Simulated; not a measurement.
## TiGa$_{3}$: strain and displacement

```xyz
4
Lattice="-1.8945 1.8945 4.3670 1.8945 -1.8945 4.3670 1.8945 1.8945 -4.3670" Properties=species:S:1:pos:R:3 pbc="T T T"
Ti    0.0000    0.0000    0.0000
Ga    0.0000    0.0000    4.3670
Ga    0.0000    1.8945    2.1835
Ga    1.8945    0.0000    2.1835
```

Atoms are numbered in the order listed.

The cell comes from COD entry 1522707, which wasn't checked; take it as a given geometry.

Spin polarisation is left out, and whether a magnetic state lies lower isn't shown here.

Computed with DFT, PBEsol, PAW with the program's default frozen-core files, scalar-relativistic.

Sampling and basis: a Γ-centred 14×14×14 k mesh, Fermi–Dirac smearing of 0.05 eV, cutoff 420 eV, no spin polarisation; the PAW files were made with PBE, and the program remakes their frozen cores for this functional.

The unchanged cell is at -3.17 GPa.

In a metal, stresses and small energies carry noise from the k mesh.

x, y and z are the Cartesian axes of the cell as listed; fractional coordinates follow a strain, and an engineering shear is twice the off-diagonal strain component.

Problem. With this change (equal xy, yz and zx engineering shear strains of -2 %), what becomes of the energy and stress and forces?

Solution. Energy change +5.1 meV/atom; stress change (xx, yy, zz, yz, xz, xy) 0.20, 0.20, 0.10, 1.56, 1.56, 2.13 GPa, compression positive; change of the force on Ga4 (-0.048, 0.048, 0.000) eV/Å.

Problem. With this change (equal xy, yz and zx engineering shear strains of -1 %), what becomes of the energy and stress and forces?

Solution. Energy change +1.3 meV/atom; stress change (xx, yy, zz, yz, xz, xy) 0.05, 0.05, 0.02, 0.78, 0.78, 1.06 GPa, compression positive; change of the force on Ga4 (-0.024, 0.024, 0.000) eV/Å.

Problem. With this change (equal xy, yz and zx engineering shear strains of +1 %), what becomes of the energy and stress and forces?

Solution. Energy change +1.3 meV/atom; stress change (xx, yy, zz, yz, xz, xy) 0.05, 0.05, 0.02, -0.78, -0.78, -1.06 GPa, compression positive; change of the force on Ga3 (-0.025, 0.025, 0.000) eV/Å.

Problem. With this change (equal xy, yz and zx engineering shear strains of +2 %), what becomes of the energy and stress and forces?

Solution. Energy change +5.0 meV/atom; stress change (xx, yy, zz, yz, xz, xy) 0.20, 0.20, 0.10, -1.56, -1.56, -2.13 GPa, compression positive; change of the force on Ga3 (-0.051, 0.051, 0.000) eV/Å.

Time and hardware: 5 timed runs behind this (inputs of 4 atoms) took 30 to 46 s of wall time each (median 46 s), on one thread of AMD EPYC 9R45 (Zen 5) or Intel Xeon 6975P-C (Granite Rapids). Launch command: `dft run input.yaml --threads 1 --pin off --max-ram 4096MiB --backend cpu --events-out ev --progress --plain --runs-dir out`. The hosts were shared, and the program was a development build.
